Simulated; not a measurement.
Bi2SO2:

```
Bi S O
1.0
     3.87730    0.00000    0.00000
     0.00000   11.96369    0.00000
     0.00000    0.00000    3.84260
Bi S O
4 2 4
Direct
  0.08066 0.35612 0.00000
  0.91934 0.64388 0.00000
  0.58066 0.14388 0.50000
  0.41934 0.85612 0.50000
  0.50000 0.50000 0.50000
  0.00000 0.00000 0.00000
  0.05900 0.24911 0.50000
  0.94100 0.75089 0.50000
  0.55900 0.25089 0.00000
  0.44100 0.74911 0.00000
```

The cell comes from a database or a generator and needn't be the stable form of this composition.

Base run:

```yaml
Program: an electronic-structure code
Functional: r2SCAN
Potentials_or_basis: built-in PAW
Cutoff: "500 eV (not typed: the program's choice for these potentials)"
k_mesh: 5 × 3 × 5
Occupations: fermi-dirac, width 0.05 eV
Spin: no spin polarisation
```

Its results: band gap on the k mesh 1.23 eV, indirect (least direct gap 1.57 eV); pressure 0.2 GPa; largest force 0.073 eV/Å.

Question: The run is repeated on the same cell with these changes: functional from r2SCAN to PBE; cutoff from 500 eV (not typed: the program's choice for these potentials) to 420 eV (not typed: the program's choice for these potentials). What comes out?

Answer: Band gap on the k mesh 0.90 eV, indirect (least direct gap 1.22 eV); pressure 3.4 GPa; largest force 0.393 eV/Å.

r2SCAN gives the wider gap, since meta-GGAs in the generalised Kohn-Sham scheme recover part of the derivative discontinuity.

Caveats: spin-orbit coupling is left out, which as a rule narrows the gap of such compounds by several tenths of an eV; the PAW data sets come from PBE, with cores solved anew for the run's functional, which leaves a small shift of forces and pressure (some runs); odd divisions of the mesh miss points on the zone boundary, where band edges often lie, so the gap on the mesh can be too wide (some runs).

A k mesh can miss the band edges.

Wall times with 10 atoms in the input: PBE single point, 3.8 s; r2SCAN band structure, 53 s. They ran on 4 threads of AMD EPYC 7R43 (Zen 3). Launch command: `dft run input.yaml --threads 4 --pin off --max-ram 11264MiB --backend cpu --events-out ev --progress --plain --runs-dir out`. Each time covers all that its run computed. The hosts were shared, and the program was a development build.
